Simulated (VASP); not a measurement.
# NaN3: single point with PBE

The system is NaN3.

```xyz
4
Lattice="3.5773 0.0000 0.0000 0.0000 3.3793 0.0000 0.0000 0.0000 3.3793" Properties=species:S:1:pos:R:3 pbc="T T T"
Na    0.0000    0.0000    0.0000
N     0.0000    1.6897    1.6897
N     1.7887    1.6897    0.0000
N     1.7887    0.0000    1.6897
```

The cell comes from a database or a generator and needn't be the stable form of this composition.

The cell isn't the ideal one: strained and moved within a subgroup.

```json
{
  "Program": "VASP 6.6.1",
  "Task": "single point",
  "Functional": "PBE",
  "Potentials or basis": "VASP PAW PBE potentials, release 64 (Na_pv, N)",
  "Cutoff": "520 eV",
  "k mesh": "10 × 12 × 12",
  "Occupations": "gaussian, width 0.1 eV",
  "Spin": "no spin polarisation"
}
```

```json
{"Pressure": "-11.0 GPa", "Band gap on the k mesh": "none (metal or under the smearing width)"}
```

Stress tensor (GPa, compression positive):
```
-12.69   0.00   0.00
  0.00 -10.11   0.00
  0.00   0.00 -10.11
```

Levels at points of the mesh, in eV from the Fermi level:
```tsv
k point	band 7	band 8	band 9	band 10	band 11	band 12	band 13	band 14	band 15	band 16
(0.00, 0.00, 0.00)	-3.66	-3.26	-3.26	0.39	0.39	0.39	2.19	2.25	2.25	9.25
(0.50, 0.00, 0.00)	-2.51	-2.51	-1.44	-0.60	-0.60	-0.38	-0.17	1.89	1.89	12.72
(0.00, 0.50, 0.00)	-2.62	-2.18	-1.36	-0.88	-0.67	-0.65	-0.25	1.48	1.70	12.69
(0.50, 0.50, 0.00)	-4.17	-2.29	-0.70	-0.69	-0.69	-0.62	-0.57	2.08	2.16	13.85
(0.00, 0.50, 0.50)	-4.39	-2.86	-0.86	-0.86	-0.84	-0.84	-0.66	2.49	2.57	13.77
(0.50, 0.50, 0.50)	-5.40	-3.99	-3.63	-3.63	2.11	2.14	2.14	2.52	2.60	10.07
```

It took 50 s on 1 thread of Intel(R) Xeon(R) 6975P-C (Granite Rapids), with other jobs on the host, peak memory 0.22 GiB.
